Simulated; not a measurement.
Input of a run:

input.yaml

```yaml
crystal:
  lattice:
    - [0.0, 3.08, 3.08]
    - [3.08, 0.0, 3.08]
    - [3.08, 3.08, 0.0]
  atoms:
    - { symbol: Te, position: [0.5, 0.5, 0.5] }
    - { symbol: In, position: [0.0, 0.0, 0.0] }
kpoints:
  mp_grid: { grid: [8, 8, 8] }
scf:
  occupations: { method: fermi_dirac, width: 0.05 }
hamiltonian:
  xc: pbe
  pseudopotentials: { kind: all_electron, lapw: { basis_error: 0.001 } }
output:
  forces: true
  stress: true
relax:
  f_tol: 0.02
  max_steps: 60
  cell: {}
```

Potentials or basis: all-electron LAPW, scalar-relativistic.

Command:

```bash
$ dft run input.yaml --threads 1 --pin off --max-ram 3072MiB --backend cpu --events-out ev --progress --plain --runs-dir out
```

Task: What does it give for the space group after relaxing (to 0.05 Å)?

Result: Fm-3m (No. 225).

Task: What does it give for the relaxed cell?

Result: a = 4.451 Å, b = 4.451 Å, c = 4.451 Å, α = 60.00°, β = 60.00°, γ = 60.00°.

Task: Predict the relaxed volume.

Result: 31.18 Å³/atom.

Final structure:
```
Te In
1.0
     0.00000    3.14758    3.14758
     3.14758    0.00000    3.14758
     3.14758    3.14758    0.00000
Te In
1 1
Direct
  0.50000 0.50000 0.50000
  0.00000 0.00000 0.00000
```

Spin-orbit coupling is left out, which matters for the levels of Te. Zero-point motion and thermal expansion aren't in these numbers.

Cost: the PBE cell relaxation behind this (2 atoms in its input) took 32 s on one thread of Arm Neoverse V1, with a peak memory of 0.33 GiB. The host was shared with other jobs. The program was a development build.
